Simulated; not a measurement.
The polar optical mode of RbCl at 14 GPa, worked through

These are results of DFT PBEsol, scalar-relativistic, plane waves, PAW, not measurements. Cutoff 420 eV, 6×6×6 k-points (Γ-centred), fixed occupations. No spin polarisation. Phonons by linear response, acoustic sum rule imposed.

The cell, relaxed at 14 GPa:
```
CELL_PARAMETERS angstrom
3.50110 0.00000 0.00000
0.00000 3.50110 0.00000
0.00000 0.00000 3.50110
ATOMIC_POSITIONS crystal
Rb 0.00000 0.00000 0.00000
Cl 0.50000 0.50000 0.50000
```

Other phases may be more stable at this pressure.

Linear response gives ν_TO = 209.6 cm⁻¹, Born charges ±1.248 e (positive on Rb) and ε∞ = 3.326. The primitive cell holds 42.915 Å³, and the masses are 85.468 and 35.450 amu.

**Question.** Find ν_LO and the static dielectric constant.

**Answer.** The long-wave field adds a restoring force: ω_LO² − ω_TO² = Z*²e²/(ε_vac ε∞ μV). In these units ν_LO² − ν_TO² = 4.92064×10⁷ Z*²/(μ V ε∞) cm⁻², with μ = m₁m₂/(m₁ + m₂) = 25.057 amu: 21414 cm⁻². So ν_LO = √(209.6² + 21414) = 255.7 cm⁻¹, and the run gives 255.7. Lyddane–Sachs–Teller then gives ε0 = ε∞ (ν_LO/ν_TO)² = 4.95, against 4.95 in the run (it forms both from the same three quantities, so the match checks the arithmetic only). Between ν_TO and ν_LO the dielectric function is negative and an undamped crystal reflects fully: a reststrahlen band from 39.1 to 47.7 μm.

**Question.** What do the Clausius–Mossotti polarisability and the Szigeti charge come to?

**Answer.** With the Lorentz local field, α = (3V/4π)(ε∞ − 1)/(ε∞ + 2) = 4.47 Å³ for the pair, and e_S = 3Z*/(ε∞ + 2) = 0.70 e. The Born charge includes the electrons' response to the dipole's own local field, and e_S takes that enhancement out. The Lorentz field assumes point-like polarisable ions, a fair picture at this small ε∞.

**Question.** How strongly does a slow electron couple to the LO mode?

**Answer.** For one isotropic parabolic band, Fröhlich's constant is α_F = (1/ε∞ − 1/ε0) √(m* Ry/ħω_LO), with Ry = 13.606 eV, ħω_LO = 31.7 meV and m* in free-electron masses: α_F = 0.0985 × 20.72 × √m* = 2.04 √m*. The band mass isn't part of this run; for m* = 0.1, 0.3 and 1 it gives 0.65, 1.12, 2.04. In weak coupling the polaron lies α_F ħω_LO below the band edge (35 meV at m* = 0.3) with a mass m*(1 + α_F/6); past α_F of about 5 or 6 that expansion fails. A semilocal functional's ε∞ tends to be too large, which taken alone lowers α_F.

This CsCl-type form isn't the usual stable structure of the compound at low pressure.

Run time: the PBEsol phonon run behind this took 6.3 s on one thread (processor not recorded). The program was a development build.
